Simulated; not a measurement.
# Two inputs for TaBe12

Cell: a Materials Project structure (computed, not necessarily an observed phase).

```xyz
13
Lattice="-3.6532 3.6532 2.1042 3.6532 -3.6532 2.1042 3.6532 3.6532 -2.1042" Properties=species:S:1:pos:R:3 pbc="T T T"
Ta    0.0000    0.0000    0.0000
Be    4.7360    0.0000    0.0000
Be    1.8266    1.8266    1.0521
Be    0.0000    2.5704    0.0000
Be    1.5732    0.0000    2.1042
Be    2.5704    0.0000    0.0000
Be    1.8266   -1.8266    1.0521
Be    0.0000    4.7360    0.0000
Be    0.0000    1.5732    2.1042
Be    2.0799    3.6532    0.0000
Be   -1.8266    1.8266    1.0521
Be    3.6532    2.0799    0.0000
Be    1.8266    1.8266   -1.0521
```

Atom numbers follow the list; atoms alike are taken as one site, whose name carries the number of the first.

Reference run. All values are calculated (DFT, PBE, plane waves and PAW, scalar-relativistic, 420 eV cutoff, Γ-centred 9×9×9 k-points, Fermi–Dirac smearing 0.05 eV), not measured.

Q: The input is changed as follows: `hamiltonian.xc`: pbe → revpbe. What happens to V_zz (10²¹ V/m²) and η?

A: 

| site | atom | V_zz reference | η reference | V_zz changed | η changed |
| --- | --- | --- | --- | --- | --- |
| Ta | 1 | -6.74 | 0.00 | -6.69 | 0.00 |
| Be2 | 2 | 0.29 | 0.62 | 0.29 | 0.61 |
| Be3 | 3 | 0.15 | 0.62 | 0.15 | 0.60 |
| Be5 | 5 | 0.21 | 0.73 | 0.20 | 0.74 |

The largest change of V_zz is on Ta, from -6.74 to -6.69. In per cent, |V_zz| changes by -1 on Ta (all sites that start above 2). SCF iterations: 6 and 6.

On the reference run: With no gap above 0.1 eV, as in a metal, the gradients converge slowly in k; expect changes of a tenth or more on a denser mesh. Without spin–orbit coupling the gradients at and beside Ta can be off by some per cent, at some sites by more. With these PAW files V_zz is typically within 2 to 3 % of all-electron values, but misses above 10 % occur on Ta.

Timing: two timed runs behind this (inputs of 13 atoms) took 20 s of wall time each, on one thread of Arm Neoverse V2. Launch command: `dft run input.yaml --threads 1 --pin off --max-ram 2560MiB --backend cpu --events-out ev --progress --plain --runs-dir out`. The hosts were shared, so the times are rough. The program was a development build.
